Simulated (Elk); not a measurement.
**BeS: equation of state with PBEsol**

BeS:

```xyz
2
Lattice="0.0000 2.4250 2.4250 2.4250 0.0000 2.4250 2.4250 2.4250 0.0000" Properties=species:S:1:pos:R:3 pbc="T T T"
S     3.6375    3.6375    3.6375
Be    0.0000    0.0000    0.0000
```

```yaml
Program: Elk 11.2.3 (patched build)
Task: equation of state
Functional: PBEsol
Potentials_or_basis: APW+lo converged
rgkmax: 10
k_mesh: 9 × 9 × 9
Occupations: fermi-dirac, width 0.05 eV
Spin: no spin polarisation
```

```yaml
Equilibrium_volume: 14.16 Å³/atom
Bulk_modulus: 97 GPa
Pressure_derivative_of_the_bulk_modulus: 3.8
```

Energy against volume, from the lowest point:
```csv
volume (Å³/atom),energy (meV/atom)
13.405,12.91
13.690,4.66
13.975,0.48
14.261,0.00
14.546,2.89
14.831,8.83
15.116,17.55
```

All runs of the series together: 5.5 min on 4 threads of Intel(R) Xeon(R) 6975P-C (Granite Rapids) (shared host).
